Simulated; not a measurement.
## Al3Cu (Pm-3m), generalised stacking fault

Method: DFT PBEsol, scalar-relativistic, plane waves, PAW. Cutoff 420 eV, Γ-centred 12×12×4 k-points, Gaussian smearing of 0.15 eV. No spin polarisation. Energies are free energies at this smearing, counted from the undisturbed cell; pressure is positive in compression.

The undisturbed cell (relaxed at this level; it needn't be the usual structure):

```xyz
12
Lattice="0.0000 -3.8924 0.0000 0.0000 0.0000 -3.8924 11.6771 0.0000 0.0000" Properties=species:S:1:pos:R:3 pbc="T T T"
Al    2.9191   -1.9462   -1.9462
Al    6.8114   -1.9462   -1.9462
Al   10.7038   -1.9462   -1.9462
Al    0.9729    0.0000   -1.9462
Al    4.8652    0.0000   -1.9462
Al    8.7576    0.0000   -1.9462
Al    0.9729   -1.9462    0.0000
Al    4.8652   -1.9462    0.0000
Al    8.7576   -1.9462    0.0000
Cu   10.7038    0.0000    0.0000
Cu    2.9191    0.0000    0.0000
Cu    6.8114    0.0000    0.0000
```

The cut lies on the cell's a–b face, a (1 0 0) plane (indices in the standard cell, whose axes needn't be the Cartesian ones shown) of area 15.15 Å², between layers 1.95 Å apart. Vector c is tilted by f times 1·a + 0·b (length 3.892 Å) with the atoms' Cartesian places fixed: one unrelaxed fault a cell. The cell is metallic on the mesh throughout.

```
     f  γ (mJ/m²) shear traction, the slope of γ along the slip (GPa)
0.0000          0                                                  0.0
0.1000        158                                                  8.6
0.2000          ?                                                    ?
0.4000       3230                                                 29.2
```

By symmetry 0.6000 repeats 0.4000, 0.8000 repeats 0.2000 in energy; the slope of the energy along the path changes sign there.

(1) Give the withheld values.

Results:

(1) γ (mJ/m²) at f = 0.2000: 740; shear traction, the slope of γ along the slip (GPa) at f = 0.2000: 22.4.

Cost: 4 runs of about 9.8 core-minutes in all, on Arm Neoverse V2 (shared hosts).